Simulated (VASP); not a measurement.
# K2S (Fm-3m) in VASP: notebook

One crystal, K2S, is run at these levels: PBEsol, BEEF-vdW, rev-vdW-DF2; tasks: single point, atomic charges, relaxation of cell and atoms.

All numbers are computed with VASP 6.6.1; they aren't measurements. Logs are shortened: lines on timing, memory, paths and dates and some standing lists are left out, and cuts for length are marked.

## 1. The crystal as given

It takes space group Fm-3m (No. 225, cubic). Conventional cell: a = 7.414 Å, b = 7.414 Å, c = 7.414 Å, α = 90.00°, β = 90.00°, γ = 90.00°. K (site symmetry -43m) is surrounded by 4 S at 3.21 Å. S (site symmetry m-3m) has 8 K at 3.21 Å as nearest neighbours.

The cell is a database's computed one.

## 2. Single point, PBEsol

The input, run.py:

```python
from ase.calculators.vasp import Vasp
from ase.dft.bandgap import bandgap
from ase.io import read

atoms = read('K2S.xyz')
calc = Vasp(
    directory='calc',
    xc='pbesol',
    pp='PBE',
    setups='recommended',
    prec='Accurate',
    encut=520,
    ediff=1e-07,
    ismear=0,
    sigma=0.02,
    lreal=False,
    lasph=True,
    nelm=60,
    algo='Normal',
    isif=2,
    lwave=False,
    lcharg=False,
    kpts=[6, 6, 6],
    gamma=True,
    nbands=19,
)
atoms.calc = calc

print('energy (eV):', atoms.get_potential_energy())
print('free energy (eV):', atoms.get_potential_energy(force_consistent=True))
print('forces (eV/A):')
print(atoms.get_forces())
print('stress (eV/A^3, Voigt):', atoms.get_stress())
print('Fermi level (eV):', calc.get_fermi_level())
gap, top, bottom = bandgap(calc)
print('band gap (eV):', gap, 'from (spin, k, band)', top, 'to', bottom)
```

The input, K2S.xyz:

```xyz
3
Lattice="0.0000000000 3.7069394613 3.7069394613 3.7069394613 0.0000000000 3.7069394613 3.7069394613 3.7069394613 0.0000000000" Properties=species:S:1:pos:R:3 pbc="T T T"
K      1.8534697306      1.8534697306      1.8534697306
K      5.5604091920      5.5604091920      5.5604091920
S      0.0000000000      0.0000000000      0.0000000000
```

Potentials or basis: VASP PAW PBE potentials, release 64 (K_sv, S).

Command:

```
$ python run.py
```

What it wrote:

```text
energy (eV): -9.85926022
free energy (eV): -9.85926022
forces (eV/A):
[[ 0.  0.  0.]
 [-0. -0. -0.]
 [ 0. -0. -0.]]
stress (eV/A^3, Voigt): [ 0.00338578  0.00338578  0.00338578 -0.         -0.          0.        ]
Fermi level (eV): -0.26412963
band gap (eV): 2.2707999999999995 from (spin, k, band) (0, np.int64(12), np.int64(11)) to (0, np.int64(0), np.int64(12))
```

OUTCAR:

```text
ENCUT = 520.000000
   EDIFF = 1.00e-07
   GGA = PS
   PREC = Accurate
   ISIF = 2
   ISMEAR = 0
   NELM = 60
   LASPH = .TRUE.
   LREAL = .FALSE.

 ion  position               nearest neighbor table
   1  0.250  0.250  0.250-   3 3.21   3 3.21   3 3.21   3 3.21   2 3.71   2 3.71   2 3.71   2 3.71
                             2 3.71   2 3.71
   2  0.750  0.750  0.750-   3 3.21   3 3.21   3 3.21   3 3.21   1 3.71   1 3.71   1 3.71   1 3.71
                             1 3.71   1 3.71
   3  0.000  0.000  0.000-   1 3.21   2 3.21   2 3.21   2 3.21   2 3.21   1 3.21   1 3.21   1 3.21

  LATTYP: Found a face centered cubic cell.
 ALAT       =     7.4138789226

  Lattice vectors:

 A1 = (   0.0000000000,   3.7069394613,   3.7069394613)
 A2 = (   3.7069394613,   0.0000000000,   3.7069394613)
 A3 = (   3.7069394613,   3.7069394613,   0.0000000000)

Analysis of symmetry for initial positions (statically):
=====================================================================
 Subroutine PRICEL returns:
 Original cell was already a primitive cell.

 Routine SETGRP: Setting up the symmetry group for a
 face centered cubic supercell.

 Subroutine GETGRP returns: Found 48 space group operations
 (whereof 48 operations were pure point group operations)
 out of a pool of 48 trial point group operations.

The static configuration has the point symmetry O_h .

Analysis of symmetry for dynamics (positions and initial velocities):
=====================================================================
 Subroutine PRICEL returns:
 Original cell was already a primitive cell.

 Routine SETGRP: Setting up the symmetry group for a
 face centered cubic supercell.

 Subroutine GETGRP returns: Found 48 space group operations
 (whereof 48 operations were pure point group operations)
 out of a pool of 48 trial point group operations.

[... 123 lines left out ...]
   LRPA    =     F    only Hartree local field effects (RPA)
 non-spin polarized calculation
 Gauss-broadening in eV      SIGMA  =   0.02
  energy-cutoff  :      520.00
  volume of cell :      101.88
 maximum number of plane-waves:      2778
   NGX = 19   NGY = 19   NGZ = 19

 number of electron      23.9999997 magnetization

 Free energy of the ion-electron system (eV)
  ---------------------------------------------------
  ext. energy  EPLUGINS =         0.00000000
  ---------------------------------------------------
  free energy    TOTEN  =        -9.85926022 eV

  energy without entropy =       -9.85926022  energy(sigma->0) =       -9.85926022

 E-fermi :  -0.2641     XC(G=0):  -7.4876

 val. band max:       -0.4619334472   @ k =   0.5000   0.5000   0.0000
 cond. band min:       1.8089127306   @ k =   0.0000   0.0000   0.0000
 fundamental gap:      2.2708461778
 Fermi energy:        -0.2641296326

 k-point     1 :       0.0000    0.0000    0.0000
  band No.  band energies     occupation
      1     -29.4984      2.00000
      2     -29.4149      2.00000
      3     -13.1599      2.00000
      4     -13.1599      2.00000
      5     -13.1599      2.00000
      6     -12.9185      2.00000
[... 329 lines left out ...]
      6     -12.9692      2.00000
[... 11 lines left out ...]
     18       7.0218      0.00000
     19       7.2667      0.00000

------------------------ aborting loop because EDIFF is reached ----------------------------------------

  FORCE on cell =-STRESS in cart. coord.  units (eV):
  Direction    XX          YY          ZZ          XY          YZ          ZX
  --------------------------------------------------------------------------------------
  -------------------------------------------------------------------------------------
  Total       -0.3449333     -0.3449333     -0.3449333     -0.0000000     -0.0000000      0.0000000
  in kB       -5.4246183     -5.4246183     -5.4246183     -0.0000000     -0.0000000      0.0000000
  external PRESSURE =      -5.4246183 kB  Pullay stress =       0.0000000 kB

 VOLUME and BASIS-vectors are now :
 -----------------------------------------------------------------------------
  energy-cutoff  :      520.00
  volume of cell :      101.88
      direct lattice vectors                 reciprocal lattice vectors
     0.000000000  3.706939461  3.706939461    -0.134882160  0.134882160  0.134882160
     3.706939461  0.000000000  3.706939461     0.134882160 -0.134882160  0.134882160
     3.706939461  3.706939461  0.000000000     0.134882160  0.134882160 -0.134882160

 POSITION                                       TOTAL-FORCE (eV/Angst)
 -----------------------------------------------------------------------------------
      1.85347      1.85347      1.85347         0.000000      0.000000      0.000000
      5.56041      5.56041      5.56041        -0.000000     -0.000000     -0.000000
      0.00000      0.00000      0.00000         0.000000     -0.000000     -0.000000
 -----------------------------------------------------------------------------------
    total drift:                               -0.000000     -0.000000     -0.000000

  FREE ENERGIE OF THE ION-ELECTRON SYSTEM (eV)
  ---------------------------------------------------
  free  energy   TOTEN  =        -9.8592602176 eV

  energy  without entropy=       -9.8592602176  energy(sigma->0) =       -9.85926022
```

INCAR:

```text
ENCUT = 520.000000
SIGMA = 0.020000
EDIFF = 1.00e-07
ALGO = Normal
GGA = PS
PREC = Accurate
ISIF = 2
ISMEAR = 0
NBANDS = 19
NELM = 60
LASPH = .TRUE.
LCHARG = .FALSE.
LWAVE = .FALSE.
LREAL = .FALSE.
```

Run time: 35 s. Hardware: 1 thread of Intel Xeon Platinum 8559C (Emerald Rapids), shared host; peak memory 0.23 GiB.

What came out:

```
Free energy            : -9.8593 eV
Pressure               : -0.5 GPa
Band gap on the k mesh : 2.27 eV, indirect (least direct gap 2.47 eV)
```

Levels at points of the mesh, in eV from the valence-band top:
| k point | band 8 | band 9 | band 10 | band 11 | band 12 | band 13 | band 14 | band 15 | band 16 | band 17 |
| --- | --- | --- | --- | --- | --- | --- | --- | --- | --- | --- |
| (0.00, 0.00, 0.00) | -12.46 | -9.59 | -0.20 | -0.20 | -0.20 | 2.27 | 5.41 | 5.41 | 7.44 | 7.44 |
| (0.50, 0.00, 0.00) | -12.58 | -9.38 | -0.63 | -0.07 | -0.07 | 4.62 | 4.92 | 5.76 | 5.76 | 7.57 |
| (0.50, 0.50, 0.00) | -12.39 | -9.34 | -0.76 | 0.00 | 0.00 | 3.42 | 5.22 | 6.54 | 6.57 | 7.55 |

Caveat: the PAW data sets were made with another functional, which shifts forces and pressure a little. A k mesh can miss the band edges.

## 3. Atomic charges, BEEF-vdW

The input, INCAR:

```
PREC     = Accurate       # precision mode
ENCUT    = 520            # plane-wave cutoff, eV
EDIFF    = 1E-6           # SCF threshold, eV
ISMEAR   = -5             # smearing method
SIGMA    = 0.05           # smearing width, eV
LREAL    = F              # projectors in reciprocal space
LASPH    = T              # aspherical terms in the spheres
NELM     = 100            # most SCF steps
ALGO     = Fast           # electronic algorithm
ISIF     = 2              # what is computed and relaxed
LWAVE    = F              # write WAVECAR
LCHARG   = F              # write CHGCAR
GGA      = BF             # functional
LUSE_VDW = T            
ZAB_VDW  = -1.8867      
LORBIT   = 11             # projections on sites
```

The input, KPOINTS:

```
regular mesh
0
Gamma
  6 6 6
```

The input, POSCAR:

```
K2S
5.2424
    0.000000000000      0.707107328952      0.707107328952
    0.707107328952      0.000000000000      0.707107328952
    0.707107328952      0.707107328952      0.000000000000
K S
2 1
Direct
    0.2500000000      0.2500000000      0.2500000000
    0.7500000000      0.7500000000      0.7500000000
    0.0000000000      0.0000000000      0.0000000000
```

Potentials or basis: VASP PAW PBE potentials, release 64 (K_sv, S).

Command:

```
$ cat potpaw_PBE.64/K_sv/POTCAR potpaw_PBE.64/S/POTCAR > POTCAR
$ mpirun -np 1 vasp_std > vasp.out
```

Run time: 2.9 min. Hardware: 1 thread of Intel Xeon Platinum 8559C (Emerald Rapids), shared host; peak memory 0.57 GiB.

Results (log left out):

- Free energy: -3.9962 eV
- Pressure: 0.9 GPa
- Band gap on the k mesh: 2.39 eV, indirect (least direct gap 2.57 eV)
- Valence electrons inside the program's atomic spheres: K 7.58; S 3.77

Levels at points of the mesh, in eV from the valence-band top:
| k point | band 9 | band 10 | band 11 | band 12 | band 13 | band 14 | band 15 | band 16 |
| --- | --- | --- | --- | --- | --- | --- | --- | --- |
| (0.00, 0.00, 0.00) | -9.67 | -0.18 | -0.18 | -0.18 | 2.39 | 5.54 | 5.54 | 7.35 |
| (0.50, 0.00, 0.00) | -9.50 | -0.60 | -0.06 | -0.06 | 4.67 | 5.06 | 5.81 | 5.81 |
| (0.50, 0.50, 0.00) | -9.45 | -0.71 | 0.00 | 0.00 | 3.49 | 5.39 | 6.55 | 6.68 |

Caveat: the PAW data sets were made with another functional, which shifts forces and pressure a little. A k mesh can miss the band edges.

## 4. Relaxation of cell and atoms, rev-vdW-DF2 (cell strained at random at fixed volume)

The input, run.py:

```python
from ase.calculators.vasp import Vasp
from ase.filters import FrechetCellFilter
from ase.io import read
from ase.optimize import BFGSLineSearch

atoms = read('K2S.cif')
calc = Vasp(
    directory='calc',
    xc='rev-vdw-df2',
    pp='PBE',
    setups='recommended',
    pp_version='54',
    prec='Accurate',
    encut=600,
    ediff=1e-06,
    ismear=-5,
    sigma=0.05,
    lreal=False,
    lasph=True,
    nelm=60,
    algo='Normal',
    isif=2,
    lwave=False,
    lcharg=False,
    kpts=[6, 6, 6],
    gamma=True,
)
atoms.calc = calc
opt = BFGSLineSearch(FrechetCellFilter(atoms), trajectory='relax.traj')
converged = opt.run(fmax=0.01, steps=40)
print('converged:', converged)

print('energy (eV):', atoms.get_potential_energy())
print('free energy (eV):', atoms.get_potential_energy(force_consistent=True))
print('forces (eV/A):')
print(atoms.get_forces())
print('stress (eV/A^3, Voigt):', atoms.get_stress())
print('Fermi level (eV):', calc.get_fermi_level())
print('cell (A, degrees):', atoms.cell.cellpar())
print('volume (A^3):', atoms.get_volume())
print('scaled positions:')
print(atoms.get_scaled_positions())
```

The input, K2S.cif:

```cif
data_K2S
_cell_length_a 5.25065659
_cell_length_b 5.23537826
_cell_length_c 5.21824407
_cell_angle_alpha 59.16889900
_cell_angle_beta 61.02744133
_cell_angle_gamma 60.45887270
_space_group_name_H-M_alt 'P1'
_space_group_name_Hall 'P 1'
_space_group_IT_number 1
loop_
_space_group_symop_operation_xyz
'x,y,z'
loop_
_atom_site_label
_atom_site_type_symbol
_atom_site_symmetry_multiplicity
_atom_site_Wyckoff_symbol
_atom_site_fract_x
_atom_site_fract_y
_atom_site_fract_z
_atom_site_occupancy
K1 K 1 a 0.2500000000 0.2500000000 0.2500000000 1
K2 K 1 a 0.7500000000 0.7500000000 0.7500000000 1
S1 S 1 a 0.0000000000 0.0000000000 0.0000000000 1
```

Potentials or basis: VASP PAW PBE potentials, release 54 (K_sv, S).

Command:

```
$ python run.py
```

Run time: 50 min. Hardware: 1 thread of Intel Xeon Platinum 8559C (Emerald Rapids), shared host; peak memory 0.76 GiB.

The run converged. Its results:

```
Free energy                            : -4.3114 eV
Relaxed volume                         : 33.56 Å³/atom
Relaxed cell                           : a = 5.228 Å, b = 5.216 Å, c = 5.217 Å, α = 59.97°, β = 60.07°, γ = 60.05°
Space group after relaxing (to 0.05 Å) : Fm-3m (No. 225)
Energy gained by relaxing              : 2.0 meV/atom
Ionic steps                            : 5
Pressure after relaxing                : 0.0 GPa
Largest force after relaxing           : 0.009 eV/Å
Band gap on the k mesh                 : 2.19 eV, indirect (least direct gap 2.40 eV)
```

Forces on the atoms (eV/Å):
```
K   -0.006  0.005  0.003
K    0.006 -0.005 -0.003
S    0.000  0.000  0.000
```

The path:
```csv
step,energy change (eV),largest force (eV/Å),pressure (GPa),volume (Å³)
1,0.0000,0.0335,-0.25,101.88
2,-0.0042,0.0311,0.27,99.22
3,-0.0053,0.0119,0.08,100.11
4,-0.0058,0.0067,-0.06,100.84
5,-0.0059,0.0087,-0.03,100.68
```

Final structure:
```
K S
1.0
     5.22826    0.01969    0.04557
     2.58734    4.52882   -0.03890
     2.55996    1.58081    4.26208
K S
2 1
Direct
  0.25145 0.24933 0.24950
  0.74855 0.75067 0.75050
  0.00000 0.00000 0.00000
```

Levels at points of the mesh, in eV from the valence-band top:
```csv
k point,band 10,band 11,band 12,band 13,band 14,band 15
"(0.00, 0.00, 0.00)",-0.22,-0.21,-0.21,2.19,5.40,5.40
"(0.50, 0.00, 0.00)",-0.66,-0.07,-0.07,4.50,4.91,5.70
"(0.00, 0.50, 0.00)",-0.65,-0.08,-0.07,4.51,4.92,5.68
"(0.50, 0.50, 0.00)",-0.77,0.00,0.00,3.29,5.23,6.49
"(0.00, 0.00, 0.50)",-0.65,-0.07,-0.07,4.51,4.92,5.68
"(0.50, 0.00, 0.50)",-0.77,-0.01,0.00,3.29,5.23,6.49
"(0.00, 0.50, 0.50)",-0.77,-0.01,0.00,3.29,5.23,6.49
"(0.50, 0.50, 0.50)",-0.65,-0.07,-0.07,4.51,4.92,5.67
```

Caveat: the PAW data sets were made with another functional, which shifts forces and pressure a little.

## 5. For comparison

An earlier run on the cell as given: functional PBE; potentials or basis VASP PAW PBE potentials, release 64 (K_sv, S); cutoff 520 eV; k mesh 6 × 6 × 6; occupations fermi-dirac, width 0.05 eV; no spin polarisation.

* Pressure: 0.4 GPa
* Band gap on the k mesh: 2.37 eV, indirect (least direct gap 2.56 eV)

## 6. Overview

```tsv
task	level	potentials or basis	cell	cutoff (eV)	smearing	optimiser	gap on the mesh (eV)	pressure (GPa)
single point	PBEsol	VASP PAW PBE potentials, release 64 (K_sv, S)	as given	520	gaussian 0.02 eV	-	2.27	-0.5
atomic charges	BEEF-vdW	VASP PAW PBE potentials, release 64 (K_sv, S)	as given	520	tetrahedron	-	2.39	0.9
relaxation of cell and atoms	rev-vdW-DF2	VASP PAW PBE potentials, release 54 (K_sv, S)	relaxed from: cell strained at random at fixed volume	600	tetrahedron	BFGSLineSearch	2.19	0.0
single point	PBE	VASP PAW PBE potentials, release 64 (K_sv, S)	as given	520	fermi-dirac 0.05 eV	-	2.37	0.4
```

Alike in all rows: no spin polarisation; k mesh 6 × 6 × 6.

Caveats: the PAW data sets were made with another functional, which shifts forces and pressure a little (some runs).

Absolute energies hang on the potentials; compare differences alone.
